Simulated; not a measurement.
## Li3Bi (Fm-3m): the band gap by level of theory

All numbers come from a plane-wave code. Calculated for a static, non-magnetic cell.

Li3Bi (Fm-3m) from a database of computed structures, relaxed with r2SCAN. Space group Fm-3m (No. 225), cubic; a = 6.701 Å in the conventional setting, 18.81 Å³ an atom. Li is surrounded by 4 Li at 2.90 Å and 4 Bi at 2.90 Å; Li is surrounded by 8 Li at 2.90 Å and 6 Bi at 3.35 Å; Bi is surrounded by 14 Li at 2.90–3.35 Å.

```
Li Bi
1.0
     0.00000    3.35069    3.35069
     3.35069    0.00000    3.35069
     3.35069    3.35069    0.00000
Li Bi
3 1
Direct
  0.75000 0.75000 0.75000
  0.50000 0.50000 0.50000
  0.25000 0.25000 0.25000
  0.00000 0.00000 0.00000
```

Relaxed lattice by functional, symmetry kept:

| functional | k mesh | a (Å) | volume (Å³/atom) |
| --- | --- | --- | --- |
| PBE | 6×6×6 | 6.723 | 18.99 |
| r2SCAN | 6×6×6 | 6.701 | 18.81 |
| PBEsol | 6×6×6 | 6.652 | 18.40 |
| LDA | 6×6×6 | 6.537 | 17.46 |
| HSE06 | 4×4×4 | 6.671 | 18.56 |

On this one geometry the levels give:
```csv
level,k mesh,gap (eV),kind,edges,least direct gap (eV),rough cost
LDA,6×6×6,0.42,indirect,K–Γ (0.80) → X,1.00,2 core-seconds
PBE,6×6×6,0.37,indirect,K–Γ (0.80) → X,0.99,4 core-seconds
PBE+SOC,6×6×6,none (overlap 0.18),–,–,–,12 core-seconds
r2SCAN,6×6×6,0.76,indirect,K–Γ (0.80) → X,1.57,6 core-seconds
HSE06,4×4×4,0.81,indirect,K–Γ (0.80) → X,1.58,80 core-seconds
HSE06+SOC,4×4×4,0.20,indirect,Γ → X,0.99,6 core-minutes
DDH-PBE0,4×4×4,0.66,indirect,K–Γ (0.80) → X,1.33,100 core-seconds
PBE0,4×4×4,1.40,indirect,K–Γ (0.80) → X,2.19,80 core-seconds
Hartree-Fock,4×4×4,5.30,indirect,K–Γ (0.80) → X,6.78,90 core-seconds
```
PBE, PBE+SOC, HSE06+SOC: smearing of 0.02 eV; the others have fixed occupations.
Wave cutoffs: 420 eV, 500 eV (r2SCAN).
Points off the special ones are mesh points or PBE's searched band edges, reused at the other levels. Set aside, since their points miss a band edge that the other levels read or their mesh is too coarse: LC-ωPBE.
Costs come from shared machines and give only the order; PBE's includes the band path. The runs had 2 threads of Arm Neoverse V1 (shared host).

With HSE06 the valence top lies at K–Γ (0.80 of the way from K) and the conduction bottom at X, 0.81 eV higher; the smallest vertical gap, at Γ, is 1.58 eV. Spin-orbit coupling changes the PBE gap by -0.55 eV, and no gap is left. Spin-orbit coupling changes the HSE06 gap by -0.61 eV, to 0.20 eV; at Γ the threefold valence level splits into a fourfold and a twofold level 2.18 eV apart, the fourfold one on top.

r2SCAN covers 89 % of the step from PBE to HSE06, while HSE06 needs about 14 times r2SCAN's cost (on a coarser mesh). For gaps to 0.1 eV, spin-orbit coupling (up to 0.61 eV here) has to be included. The levels disagree on the kind of gap: indirect with LDA, PBE, r2SCAN, HSE06, HSE06+SOC, DDH-PBE0, PBE0, Hartree-Fock; no gap with PBE+SOC.

r2SCAN (ground state on 6×6×6): The clamped-ion dielectric constant comes out as 10.67 in all directions. Born charges, averaged over directions: Li +0.72 to +1.54, Bi -2.98 e. PBE (ground state on 6×6×6): ε∞: 13.02 in all directions. Born charges, averaged over directions: Li +0.71 to +1.57, Bi -2.99 e.

Only the levels marked +SOC include spin-orbit coupling.

Where bands overlap the cell is a metal at that level, and these k meshes limit energies, forces and stress. Overlaps of a few tenths of an eV in semilocal functionals can be an artefact that a hybrid or GW lifts.

The meshes of the hybrids are coarse, so their gaps aren't converged to the digits shown.
